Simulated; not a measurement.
An 18-atom cell of Bi2MoO6 (Cmce) from a materials database: a relaxation of cell and atoms (r2SCAN). The starting cell comes from a relaxation with PBE.

input.yaml:
```yaml
crystal:
  lattice:
    - [2.7113658758, -8.4624064855, 0.0]
    - [2.7113658758, 8.4624064855, 0.0]
    - [0.0, 0.0, 5.4310413178]
  atoms:
    - { symbol: Bi, position: [0.1729330092, 0.8270669908, 0.5249220043] }
    - { symbol: Bi, position: [0.8270669908, 0.1729330092, 0.4750779957] }
    - { symbol: Bi, position: [0.3270669908, 0.6729330092, 0.0249220043] }
    - { symbol: Bi, position: [0.6729330092, 0.3270669908, 0.9750779957] }
    - { symbol: Mo, position: [0.0, 0.0, 0.0] }
    - { symbol: Mo, position: [0.5, 0.5, 0.5] }
    - { symbol: O, position: [0.8915248386, 0.1084751614, 0.0802105238] }
    - { symbol: O, position: [0.6084751614, 0.3915248386, 0.5802105238] }
    - { symbol: O, position: [0.9997812405, 0.5002187595, 0.25] }
    - { symbol: O, position: [0.7690655602, 0.7309344398, 0.25] }
    - { symbol: O, position: [0.0002187595, 0.4997812405, 0.75] }
    - { symbol: O, position: [0.7309344398, 0.7690655602, 0.75] }
    - { symbol: O, position: [0.3915248386, 0.6084751614, 0.4197894762] }
    - { symbol: O, position: [0.2309344398, 0.2690655602, 0.75] }
    - { symbol: O, position: [0.2690655602, 0.2309344398, 0.25] }
    - { symbol: O, position: [0.1084751614, 0.8915248386, 0.9197894762] }
    - { symbol: O, position: [0.5002187595, 0.9997812405, 0.75] }
    - { symbol: O, position: [0.4997812405, 0.0002187595, 0.25] }
kpoints:
  mp_grid: { grid: [4, 4, 4] }
hamiltonian:
  xc: r2scan
scf:
  occupations: { method: fermi_dirac, width: 0.02 }
relax:
  f_tol: 0.005
  cell: {}
```

**Question.** It took 17 s on 1 × NVIDIA H100 80GB HBM3 with 2 threads of AMD EPYC 7R13 Processor (Zen 3) (shared host). What peak of host memory did it reach?

**Answer.** About 1.4 GiB.

Main lines of the log:
```
Pseudopotential: Bi, paw, valence charge 15, recommended cutoff 500 eV (meta_gga)
Pseudopotential: Mo, paw, valence charge 14, recommended cutoff 500 eV (meta_gga)
Pseudopotential: O, paw, valence charge 6, recommended cutoff 500 eV (meta_gga)
Functional definition: r2SCAN
Crystal: 18 atoms, lattice volume = 249.227 Å³
Basis set: ecut = 500 eV, 6273 PW (Γ)
Bands: 98, of which v1, the nominal top of the filled ones, is band 80 counted from 1 (79 counted from 0)
Symmetry: 8 space group operations
Space group: Cmce (ITA 64)
k-points: 21 of 64
SCF 1 converged in 9 iterations: F = -66401.440060 eV  dr2 = 4.73e-8
relax step 1: F+E_penalty+E_count = -66401.44005953 eV  max|allowed force component| = 3.175e-1 eV/Å  Δτ_max = 0.0000 Å  P = -5.001 GPa  Ω = 249.227 Å³
SCF 2 converged in 8 iterations: F = -66401.449934 eV  dr2 = 3.77e-7
relax step 2: F+E_penalty+E_count = -66401.44993364 eV  max|allowed force component| = 3.502e-1 eV/Å  Δτ_max = 0.0716 Å  P = +3.185 GPa  Ω = 233.203 Å³
SCF 3 converged in 7 iterations: F = -66401.565936 eV  dr2 = 1.07e-6
relax step 3: F+E_penalty+E_count = -66401.56593586 eV  max|allowed force component| = 4.802e-2 eV/Å  Δτ_max = 0.0504 Å  P = -0.272 GPa  Ω = 241.293 Å³
SCF 4 converged in 6 iterations: F = -66401.567361 eV  dr2 = 2.57e-7
relax step 4: F+E_penalty+E_count = -66401.56736072 eV  max|allowed force component| = 2.078e-2 eV/Å  Δτ_max = 0.0035 Å  P = -0.075 GPa  Ω = 240.856 Å³
SCF 5 converged in 7 iterations: F = -66401.567757 eV  dr2 = 3.63e-8
relax step 5: F+E_penalty+E_count = -66401.56775733 eV  max|allowed force component| = 1.226e-2 eV/Å  Δτ_max = 0.0092 Å  P = -0.039 GPa  Ω = 240.749 Å³
SCF 6 converged in 7 iterations: F = -66401.567959 eV  dr2 = 1.78e-9
relax step 6: F+E_penalty+E_count = -66401.56795888 eV  max|allowed force component| = 4.734e-3 eV/Å  Δτ_max = 0.0016 Å  P = +0.016 GPa  Ω = 240.677 Å³
SCF 7 converged in 6 iterations: F = -66401.563256 eV  dr2 = 8.39e-11
relax step 7: F+E_penalty+E_count = -66401.56325647 eV  max|allowed force component| = 4.812e-3 eV/Å  Δτ_max = 0.0000 Å  P = +0.029 GPa  Ω = 240.677 Å³  (SCF on a basis re-selected at this cell)
SCF 8 converged in 6 iterations: F = -66401.563253 eV  dr2 = 7.81e-9
relax step 8: F+E_penalty+E_count = -66401.56325340 eV  max|allowed force component| = 1.439e-3 eV/Å  Δτ_max = 0.0008 Å  P = -0.000 GPa  Ω = 240.726 Å³
SCF 9 converged in 5 iterations: F = -66401.563285 eV  dr2 = 4.48e-11
relax step 9: F+E_penalty+E_count = -66401.56328512 eV  max|allowed force component| = 1.412e-3 eV/Å  Δτ_max = 0.0000 Å  P = -0.000 GPa  Ω = 240.726 Å³  (SCF on a basis re-selected at this cell)
SCF converged after 5 iterations
Free energy (F): -66401.563285 eV
Fermi energy:    9.730897 eV
--- Forces (eV/Å), atoms counted from 1 ---
  atom   1  Bi      0.00000      0.00010      0.00141
  atom   2  Bi      0.00000    -0.00010    -0.00141
  atom   3  Bi      0.00000    -0.00010      0.00141
  atom   4  Bi      0.00000      0.00010    -0.00141
  atom   5  Mo      0.00000      0.00000      0.00000
  atom   6  Mo      0.00000      0.00000      0.00000
  atom   7  O       0.00000      0.00029    -0.00005
  atom   8  O       0.00000    -0.00029    -0.00005
  atom   9  O       0.00000    -0.00034      0.00000
  atom  10  O       0.00000    -0.00017      0.00000
  atom  11  O       0.00000      0.00034      0.00000
  atom  12  O       0.00000      0.00017      0.00000
  atom  13  O       0.00000      0.00029      0.00005
  atom  14  O       0.00000      0.00017      0.00000
  atom  15  O       0.00000    -0.00017      0.00000
  atom  16  O       0.00000    -0.00029      0.00005
  atom  17  O       0.00000      0.00034      0.00000
  atom  18  O       0.00000    -0.00034      0.00000
--- Stress (GPa, compression-positive) ---
       -0.007549       0.000000       0.000000
        0.000000       0.001104       0.000000
        0.000000       0.000000       0.005439
  P = ⅓ Tr σ = -0.0003 GPa (-0.003 kbar)
--- Relaxed structure (7 steps of the walk, 7 accepted, 2 SCFs on fresh bases) ---
  F+E_penalty+E_count = -66401.56328512 eV   max|allowed force component| = 1.412e-3 eV/Å
  cell:  # Å, volume = 240.7258 Å³
    - [2.687574, -8.314493, 0.000000]
    - [2.687574, 8.314493, 0.000000]
    - [0.000000, 0.000000, 5.386373]
  atoms:
    - { symbol: Bi, position: [0.172619, 0.827381, 0.522995] }
    - { symbol: Bi, position: [0.827381, 0.172619, 0.477005] }
    - { symbol: Bi, position: [0.327381, 0.672619, 0.022995] }
    - { symbol: Bi, position: [0.672619, 0.327381, 0.977005] }
    - { symbol: Mo, position: [0.000000, 0.000000, 0.000000] }
    - { symbol: Mo, position: [0.500000, 0.500000, 0.500000] }
    - { symbol: O, position: [0.890106, 0.109894, 0.076776] }
    - { symbol: O, position: [0.609894, 0.390106, 0.576776] }
    - { symbol: O, position: [1.000080, 0.499920, 0.250000] }
    - { symbol: O, position: [0.768741, 0.731259, 0.250000] }
    - { symbol: O, position: [-0.000080, 0.500080, 0.750000] }
    - { symbol: O, position: [0.731259, 0.768741, 0.750000] }
    - { symbol: O, position: [0.390106, 0.609894, 0.423224] }
    - { symbol: O, position: [0.231259, 0.268741, 0.750000] }
    - { symbol: O, position: [0.268741, 0.231259, 0.250000] }
    - { symbol: O, position: [0.109894, 0.890106, 0.923224] }
    - { symbol: O, position: [0.499920, 1.000080, 0.750000] }
    - { symbol: O, position: [0.500080, -0.000080, 0.250000] }
```

The walk took 7 steps and changed the volume by -3.4 %. The last SCF, on a fresh basis, lies 6.8 meV an atom below the first. Final cell: it is orthorhombic, Cmce (No. 64); conventional cell a = 5.375 Å, b = 16.629 Å, c = 5.386 Å, 13.37 Å³ an atom. Bi has 5 O at 2.23–2.39 Å; Mo has 6 O at 1.87–1.93 Å; O has 1 Mo at 1.87 Å and 1 Bi at 2.39 Å; O has 4 Bi at 2.23–2.37 Å; O has 2 Mo at 1.93 Å.

Calculated for a static, non-magnetic cell.
